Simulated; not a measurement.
# TiPbO3 (P4mm): equation of state

Aim: energy against volume of TiPbO3 in PBE, for its equilibrium volume and stiffness.

All numbers are computed with an electronic-structure code; they aren't measurements. Logs are shortened: lines on timing, memory, paths and dates and some standing lists are left out, and cuts for length are marked.

### 1 The crystal as given

The structure is tetragonal, space group P4mm (No. 99). The conventional cell has a = 3.880 Å, b = 3.880 Å, c = 4.286 Å, α = 90.00°, β = 90.00°, γ = 90.00°. Around Pb (site symmetry 4mm) lie 8 O at 2.51 to 2.80 Å. Ti (site symmetry 4mm) has 5 O at 1.77 to 1.98 Å as nearest neighbours. O (site symmetry 4mm) has 1 Ti at 1.77 Å as nearest neighbours. Around O (site symmetry 2mm) lie 2 Ti at 1.98 Å.

The cell is a database's computed one.

### 2 Equation of state, PBE

Potentials or basis: all-electron LAPW, scalar-relativistic.

No new run: the results of the series are fitted here.

Results:

```yaml
Equilibrium_volume: 13.18 Å³/atom
Bulk_modulus_at_fixed_shape_and_positions: 157 GPa
Pressure_derivative_of_the_bulk_modulus: 4.4
```

Energy against volume, from the lowest point:
```
volume (Å³/atom)  energy (meV/atom)
          12.127              47.48
          12.385              26.01
          12.643              11.38
          12.901               2.92
          13.159               0.00
          13.417               2.07
          13.675               8.63
```

Caveat: the cell was scaled at fixed shape and fractional positions, which overstates the stiffness of a crystal with free parameters, most of all of layers and chains.

Run time: the PBE equation of state behind this (5 atoms in its input) took 6.2 min of wall time on 4 threads of Intel Xeon at 2.7 GHz. The host was shared, so the time is rough. The program was a development build.
